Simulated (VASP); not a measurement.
# Si: energy and pressure at two fixed cells

Si, R-3m (no. 166), 2 atoms in the cell. MS2; PAW potentials Si (PBE set).

The cell is changed on purpose: last atom moved by 0.05 Å along a1+a2+a3.

Second cell: the displaced cell, volume scaled by 1.03.

## Input

INCAR:
```
SYSTEM = Si
PREC = Accurate
ENCUT = 900
EDIFF = 1E-8
ISMEAR = 0
SIGMA = 0.02
LREAL = .False.
LASPH = .True.
GGA_COMPAT = .False.
ALGO = Normal
NELM = 150
ISIF = 2
LWAVE = .False.
LCHARG = .False.
METAGGA = MS2
LMIXTAU = .True.
NBANDS = 11
KPAR = 4
ADDGRID = .True.
LMAXTAU = 8
```

KPOINTS:
```
Automatic mesh
0
Gamma
  10 10 10
  0 0 0
```

POSCAR.step1:
```
Si
1.0
    0.0000000000      2.7488019609      2.7488019609
    2.7488019609      0.0000000000      2.7488019609
    2.7488019609      2.7488019609      0.0000000000
Si
2
Direct
    0.5000000000      0.5000000000      0.5000000000
    0.7553029200      0.7553029200      0.7553029200
```

POSCAR.step2:
```
Si
1.0
    0.0000000000      2.7218511865      2.7218511865
    2.7218511865      0.0000000000      2.7218511865
    2.7218511865      2.7218511865      0.0000000000
Si
2
Direct
    0.5000000000      0.5000000000      0.5000000000
    0.7553029200      0.7553029200      0.7553029200
```

Commands (each step's output is kept before the next begins):
```
cat potpaw_PBE.64/Si/POTCAR > POTCAR
cp POSCAR.step1 POSCAR
mpirun -np 4 vasp_std > vasp.out
rm WAVECAR CHG
cp POSCAR.step2 POSCAR
mpirun -np 4 vasp_std > vasp.out
```

## Result

- Energy of the cell in POSCAR.step1 less that of the cell in POSCAR.step2 (eV/atom): 0.0081
- Pressure on the cell in POSCAR.step2 (GPa): -0.7
- Gap of the cell in POSCAR.step2 on the mesh (eV): 0.77

POSCAR.step1 is the displaced cell, volume scaled by 1.03; POSCAR.step2 is the given cell with its last atom moved by 0.05 A along a1+a2+a3, and the other values belong to it.

Limits: One atom is displaced by 0.05 Å on purpose; pressure, forces and gap belong to that cell (POSCAR.step2), and the energy difference is that of POSCAR.step1 less this one; the gap is that of the mesh's own k points, so odd and even meshes can disagree.

VASP 6.6.1 took 299 s on 4 cores (AMD EPYC 7R13 (Zen 3)), a shared host.
